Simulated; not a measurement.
A plane-wave DFT run (scalar-relativistic PAW potentials unless the input names others): input and command.

```yaml
crystal:
  lattice:
    - [4.6979400124, 0.0, 0.0]
    - [0.0, 4.6979400124, 0.0]
    - [0.0, 0.0, 3.0931115028]
  atoms:
    - { symbol: Mg, position: [0.5, 0.5, 0.5] }
    - { symbol: Mg, position: [0.0, 0.0, 0.0] }
    - { symbol: F, position: [0.6964431424, 0.6964431424, 0.0] }
    - { symbol: F, position: [0.8035568576, 0.1964431424, 0.5] }
    - { symbol: F, position: [0.3035568576, 0.3035568576, 0.0] }
    - { symbol: F, position: [0.1964431424, 0.8035568576, 0.5] }
basis:
  ecutwfc: 420
  xc_grid: 3
kpoints:
  mp_grid: { grid: [6, 6, 8] }
hamiltonian:
  xc: pbe
scf:
  occupations: { method: gaussian, width: 0.02 }
output:
  forces: true
  eigenvalues: true
  stress: true
```

```bash
dft run input.yaml --threads 1 --pin off --max-ram 2560MiB --backend cpu --events-out ev --progress --plain --runs-dir out
```

Abridged log:
```
Basis set: ecut = 420 eV, 1315 PW (Γ), exchange–correlation on 96×96×72 points (27 copies of the dense FFT grid, shifted against one another)
Bands: 30, of which v1, the nominal top of the filled ones, is band 24 counted from 1 (23 counted from 0)
Symmetry: 16 space group operations
k-points: 50 of 288
SCF iter   1: F=—  HF=-7091.110263 eV  |F-HF|=—  |Δ(HF+E_count)|=         —  Δρ=7.00e-4  dr2=2.14e-4  ethr=1.77e-3  ⟨swp⟩=6.1  Hψ=6867  notcnv=0
SCF iter   2: F=—  HF=-7091.110389 eV  |F-HF|=—  |Δ(HF+E_count)|=   1.26e-4  Δρ=3.91e-4  dr2=8.61e-5  ethr=4.46e-7  ⟨swp⟩=2.6  Hψ=3204  notcnv=0  defer=18
SCF iter   3: F=—  HF=-7091.110555 eV  |F-HF|=—  |Δ(HF+E_count)|=   1.66e-4  Δρ=1.85e-4  dr2=2.07e-5  ethr=1.79e-7  ⟨swp⟩=2.0  Hψ=2565  notcnv=0  defer=6
automatic band count: iteration 3 solves 29 bands in place of 30: the levels show a gap, and the empty bands left out lie too high to hold charge; the band table lists the bands solved (type scf.n_extra_bands for more)
SCF iter   4: F=—  HF=-7091.110557 eV  |F-HF|=—  |Δ(HF+E_count)|=   1.46e-6  Δρ=5.97e-5  dr2=1.22e-6  ethr=4.31e-8  ⟨swp⟩=2.0  Hψ=2021  notcnv=0  defer=6
SCF iter   5: F=—  HF=-7091.110557 eV  |F-HF|=—  |Δ(HF+E_count)|=   3.35e-7  Δρ=3.63e-5  dr2=4.38e-7  ethr=2.54e-9  ⟨swp⟩=2.0  Hψ=2529  notcnv=0  defer=6
SCF iter   6: F=-7091.110558 eV  HF=-7091.110558 eV  |F-HF|=1.64e-9  |Δ(HF+E_count)|=   5.86e-7  Δρ=6.10e-6  dr2=1.12e-8  ethr=2.08e-10  ⟨swp⟩=5.6  Hψ=6303  notcnv=0
SCF 1 converged in 6 iterations: F = -7091.110558 eV  dr2 = 1.12e-8
SCF converged after 6 iterations
Free energy (F): -7091.110558 eV
Harris-Foulkes:  -7091.110558 eV  (|F-HF|=1.64e-9)
Internal energy: -7091.110558 eV  (E = F + TS)
E sigma→0 (E₀):  -7091.110558 eV
Fermi energy:    5.430154 eV
--- Forces (eV/Å), atoms counted from 1 ---
  atom   1  Mg     0.00000000     0.00000000     0.00000000
  atom   2  Mg     0.00000000     0.00000000     0.00000000
  atom   3  F     -0.00083632    -0.00083632     0.00000000
  atom   4  F      0.00083632    -0.00083632     0.00000000
  atom   5  F      0.00083632     0.00083632     0.00000000
  atom   6  F     -0.00083632     0.00083632     0.00000000
--- Stress (GPa, compression-positive) ---
        0.011091       0.000000       0.000000
        0.000000       0.011091       0.000000
        0.000000       0.000000      -0.007018
  P = ⅓ Tr σ = 0.0051 GPa (0.051 kbar)
```

Apart from outputs, empty bands and the relaxation, which only the reference makes, the input differs from a reference run on usual settings in basis.xc_grid: not typed → 3. The reference, at the same geometry, ended its own course with pressure 0.00 GPa, largest force 0.001 eV/Å, gap on the mesh 6.83 eV. This run converged in 6 SCF iterations with an energy at zero smearing 0.01 meV/atom below the reference's, pressure 0.01 GPa, largest force 0.001 eV/Å, gap on the mesh 6.83 eV.

The run took 4.8 s on 1 thread of Arm Neoverse V1, on a shared host, peak memory 0.36 GiB.